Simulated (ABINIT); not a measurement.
# HfRu (Pm-3m) in ABINIT: a series of runs, part 2 of 2

ABINIT 10.8.3 (patched build). The steps go on from the part before.

## Step 3: Single point, LDA, spin-orbit coupling, no magnetisation (cell relaxed)

run.abi reads:

```
pp_dirpath "./"
pseudos "Hf.LDA_PW-JTH.xml, Ru.LDA_PW-JTH.xml"

acell 3*1.0 Angstrom
rprim
     3.1803694000     0.0000000000     0.0000000000
     0.0000000000     3.1803694000     0.0000000000
     0.0000000000     0.0000000000     3.1803694000
ntypat 2
znucl 72 44
natom 2
typat 1 2
xred
     0.0000000000     0.0000000000     0.0000000000
     0.5000000000     0.5000000000     0.5000000000
chkprim 0
chksymtnons 0
tolsym 1.0e-6

ecut 17.0
pawecutdg 34.0

kptopt 4
ngkpt 6 6 6
nshiftk 1
shiftk 0.0 0.0 0.0

ixc 7

nband 36
occopt 3
tsmear 0.05 eV

nspinor 2
nspden 1
pawspnorb 1

nstep 100
tolvrs 1.0e-9

iomode 3
prtwf 0
prteig 0
prtebands 0
enunit 1
prtvol 2
prtden 1
prtvha 1
prtvclmb 1
prtpot 1
```

Potentials or basis: JTH PAW LDA v2.0.

The run is started by

```bash
> abinit run.abi > log 2>&1
```

run.abo:

```text
.Version 10.8.3 of ABINIT
 Symmetries : space group P4 3 2 (#207); Bravais cP (primitive cubic)
================================================================================
 Values of the parameters that define the memory need of the present run
     intxc =       0    ionmov =       0      iscf =      17    lmnmax =      18
     lnmax =       6     mgfft =      24  mpssoang =       3    mqgrid =    3001
     natom =       2  nloc_mem =       2    nspden =       1   nspinor =       2
    nsppol =       1      nsym =      24    n1xccc =       1    ntypat =       2
    occopt =       3   xclevel =       1
       mpw =         739          nfft =       13824          nkpt =          20
 PAW method is used; the additional fine FFT grid is defined by:
   mgfftf=        32    nfftf =     32768
================================================================================
================================================================================

--------------------------------------------------------------------------------
------------- Echo of variables that govern the present computation ------------
--------------------------------------------------------------------------------
 -outvars: echo values of preprocessed input variables --------
            acell      1.8897261259E+00  1.8897261259E+00  1.8897261259E+00 Bohr
              amu      1.78490000E+02  1.01070000E+02
          chkprim           0
      chksymtnons           0
             ecut      1.70000000E+01 Hartree
           enunit           1
              ixc           7
           kptopt           4
         kptrlatt        6    0    0      0    6    0      0    0    6
          kptrlen      3.60601629E+01
            natom           2
            nband          36
            ngfft          24      24      24
          ngfftdg          32      32      32
             nkpt          20
          nspinor           2
            nstep         100
             nsym          24
           ntypat           2
           occopt           3
        pawcpxocc           2
        pawecutdg      3.40000000E+01 Hartree
        pawspnorb           1
        prtebands           0
           prteig           0
           prtpot           1
         prtvclmb           1
           prtvha           1
           prtvol           2
            prtwf           0
            rprim      3.1803694000E+00  0.0000000000E+00  0.0000000000E+00
                       0.0000000000E+00  3.1803694000E+00  0.0000000000E+00
                       0.0000000000E+00  0.0000000000E+00  3.1803694000E+00
          spgroup         207
           tolsym      1.00000000E-06
           tolvrs      1.00000000E-09
           tsmear      1.83746611E-03 Hartree
            typat      1  2
           useylm           1
           xangst      0.0000000000E+00  0.0000000000E+00  0.0000000000E+00
                       1.5901847000E+00  1.5901847000E+00  1.5901847000E+00
            xcart      0.0000000000E+00  0.0000000000E+00  0.0000000000E+00
                       3.0050135726E+00  3.0050135726E+00  3.0050135726E+00
             xred      0.0000000000E+00  0.0000000000E+00  0.0000000000E+00
                       5.0000000000E-01  5.0000000000E-01  5.0000000000E-01
            znucl       72.00000   44.00000

[... 259 lines left out ...]
    2     -0.00000000000000    -0.00000000000000    -0.00000000000000
 frms,max,avg= 0.0000000E+00 0.0000000E+00   0.000E+00  0.000E+00  0.000E+00 h/b

 cartesian forces (eV/Angstrom) at end:
    1     -0.00000000000000    -0.00000000000000    -0.00000000000000
    2     -0.00000000000000    -0.00000000000000    -0.00000000000000
 frms,max,avg= 0.0000000E+00 0.0000000E+00   0.000E+00  0.000E+00  0.000E+00 e/A
 length scales=  1.889726125908  1.889726125908  1.889726125908 bohr
              =  1.000000000000  1.000000000000  1.000000000000 angstroms
 Fermi (or HOMO) energy (eV) =   5.25247   Average Vxc (eV)= -12.89296
 Eigenvalues (   eV  ) for nkpt=  20  k points:
 kpt#   1, nband= 36, wtk=  0.00463, kpt=  0.0000  0.0000  0.0000 (reduced coord)
 -67.35031  -67.35031  -56.61908  -56.61908  -39.66131  -39.66131  -36.32182  -36.32182
 -36.32182  -36.32182  -29.98780  -29.98780  -22.89523  -22.89523  -22.89523  -22.89523
  -2.90578   -2.90578   -0.12583   -0.12583   -0.12583   -0.12583    3.34557    3.34557
   3.34557    3.34557    3.57403    3.57403    7.31929    7.31929    7.31929    7.31929
  10.96079   10.96079   10.96309   11.00621
 kpt#   2, nband= 36, wtk=  0.02778, kpt=  0.1667  0.0000  0.0000 (reduced coord)
 -67.34838  -67.34838  -56.61489  -56.61489  -39.66537  -39.66537  -36.33812  -36.33812
 -36.31755  -36.31755  -30.01237  -30.01237  -22.99969  -22.99969  -22.89309  -22.89309
  -2.26896   -2.26896    0.16794    0.16794    0.34334    0.34334    3.27506    3.27506
   3.39131    3.39131    3.64608    3.64608    6.61306    6.61306    7.53243    7.53243
   9.05575    9.05575    9.47036    9.47039
 kpt#   3, nband= 36, wtk=  0.02778, kpt=  0.3333  0.0000  0.0000 (reduced coord)
 -67.34450  -67.34450  -56.60652  -56.60652  -39.67368  -39.67368  -36.37018  -36.37018
 -36.30897  -36.30897  -30.06255  -30.06255  -23.19853  -23.19853  -22.88873  -22.88873
  -0.64768   -0.64768    0.96536    0.96536    1.24029    1.24029    3.18566    3.18566
   3.39633    3.39633    3.99231    3.99231    5.08526    5.08526    7.17189    7.17189
[... 88 lines left out ...]
   1.16997    1.16997    1.53694    1.53694    2.08407    2.08407    2.44967    2.44967
   2.95767    2.95767    3.98172    3.98172    5.60694    5.60694    6.24201    6.24201
   9.32809    9.32809   10.72207   10.72207
 kpt#  19, nband= 36, wtk=  0.02778, kpt=  0.5000  0.5000  0.3333 (reduced coord)
 -67.33061  -67.33061  -56.56575  -56.56575  -39.72073  -39.72073  -36.42104  -36.42104
 -36.39446  -36.39446  -30.20062  -30.20062  -23.37359  -23.37359  -23.28503  -23.28503
   1.43057    1.43057    1.86900    1.86900    1.89461    1.89461    2.02612    2.02612
   4.02524    4.02524    4.11098    4.11098    5.24458    5.24458    5.77577    5.77577
  10.10205   10.10205   11.64664   11.64665
 kpt#  20, nband= 36, wtk=  0.00463, kpt=  0.5000  0.5000  0.5000 (reduced coord)
 -67.32894  -67.32894  -56.56071  -56.56071  -39.72516  -39.72516  -36.41209  -36.41209
 -36.41209  -36.41209  -30.22884  -30.22884  -23.37612  -23.37612  -23.37612  -23.37612
   1.81511    1.81511    2.26327    2.26327    2.26327    2.26327    3.14047    3.14047
   3.31359    3.31359    3.31359    3.31359    5.26675    5.26675    5.26675    5.26675
  11.71147   11.71147   11.71184   11.71959
 Total charge density [el/Bohr^3]
)     Maximum=    1.5323E+00  at reduced coord.    0.5000    0.5000    0.5000
)Next maximum=    1.4984E+00  at reduced coord.    0.5000    0.5000    0.5313
)     Minimum=    2.7639E-02  at reduced coord.    0.5000    0.0000    0.0000
)Next minimum=    2.7639E-02  at reduced coord.    0.0000    0.5000    0.0000
   Integrated=    2.8000E+01

--- !EnergyTerms
iteration_state     : {dtset: 1, }
comment             : Components of total free energy in Hartree
kinetic             :  1.71205162613800E+01
hartree             :  2.18172185282936E+01
xc                  : -1.29230170246381E+01
Ewald energy        : -1.20037927401969E+02
psp_core            :  1.58514756698231E+01
local_psp           : -5.45255952308088E+01
PAW spherical_terms : -1.36109826422678E+01
internal            : -1.46308311840187E+02
'-kT*entropy'       : -3.57426614791291E-04
total_energy        : -1.46308669266802E+02
total_energy_eV     : -3.98126171055443E+03
...

--- !EnergyTermsDC
iteration_state     : {dtset: 1, }
comment             : '"Double-counting" decomposition of free energy'
band_energy         : -2.20803124260991E+01
Ewald energy        : -1.20037927401969E+02
psp_core            :  1.58514756698231E+01
xc_dc               : -2.55776574761858E+01
PAW spherical_terms :  5.53610486571120E+00
internal            : -1.46308316768719E+02
'-kT*entropy'       : -3.57426614791291E-04
total_energy_dc     : -1.46308674195334E+02
total_energy_dc_eV  : -3.98126184466663E+03
...

--- !EnergyTermsWithPAWCore
iteration_state     : {dtset: 1, }
comment             : 'Components of total free energy, including PAW core contributions'
Total energy        : -1.95962624242795E+04
Total energy DC     : -1.95962624292080E+04
Total energy (eV)   : -5.33241465804673E+05
Total energy DC (eV): -5.33241465938785E+05
...

 Cartesian components of stress tensor (hartree/bohr^3)
  sigma(1 1)=  7.65394388E-06  sigma(3 2)=  0.00000000E+00
  sigma(2 2)=  7.65394388E-06  sigma(3 1)=  0.00000000E+00
  sigma(3 3)=  7.65394388E-06  sigma(2 1)=  0.00000000E+00

-Cartesian components of stress tensor (GPa)         [Pressure= -2.2519E-01 GPa]
- sigma(1 1)=  2.25186804E-01  sigma(3 2)=  0.00000000E+00
- sigma(2 2)=  2.25186804E-01  sigma(3 1)=  0.00000000E+00
- sigma(3 3)=  2.25186804E-01  sigma(2 1)=  0.00000000E+00

== END DATASET(S) ==============================================================
================================================================================

 -outvars: echo values of variables after computation  --------
            acell      1.8897261259E+00  1.8897261259E+00  1.8897261259E+00 Bohr
           etotal     -1.4630867420E+02
            fcart     -0.0000000000E+00 -0.0000000000E+00 -0.0000000000E+00
                      -0.0000000000E+00 -0.0000000000E+00 -0.0000000000E+00
            rprim      3.1803694000E+00  0.0000000000E+00  0.0000000000E+00
                       0.0000000000E+00  3.1803694000E+00  0.0000000000E+00
                       0.0000000000E+00  0.0000000000E+00  3.1803694000E+00
           strten      7.6539438836E-06  7.6539438836E-06  7.6539438836E-06
                       0.0000000000E+00  0.0000000000E+00  0.0000000000E+00
           xangst      0.0000000000E+00  0.0000000000E+00  0.0000000000E+00
                       1.5901847000E+00  1.5901847000E+00  1.5901847000E+00
             xred      0.0000000000E+00  0.0000000000E+00  0.0000000000E+00
                       5.0000000000E-01  5.0000000000E-01  5.0000000000E-01
 Calculation completed.
```

Hardware: 1 thread of Arm Neoverse V1, shared host.

What came out:

```
Free energy                                           : -3981.2618 eV
Pressure                                              : -0.2 GPa
Band gap on the k mesh                                : none (metal or under the smearing width)
Valence electrons inside the program's atomic spheres : Hf 9.65; Ru 13.81
```

Levels at points of the mesh, in eV from the Fermi level:
```tsv
k point	band 26	band 27	band 28	band 29	band 30	band 31
(0.00, 0.00, 0.00)	-1.91	-1.68	-1.68	2.07	2.07	2.07
(0.50, 0.00, 0.00)	-1.82	-1.19	-1.19	-1.03	-1.03	1.22
(0.50, 0.50, 0.00)	-0.07	0.68	0.68	1.16	1.16	1.70
(0.50, 0.50, 0.50)	-1.94	-1.94	-1.94	0.01	0.01	0.01
```
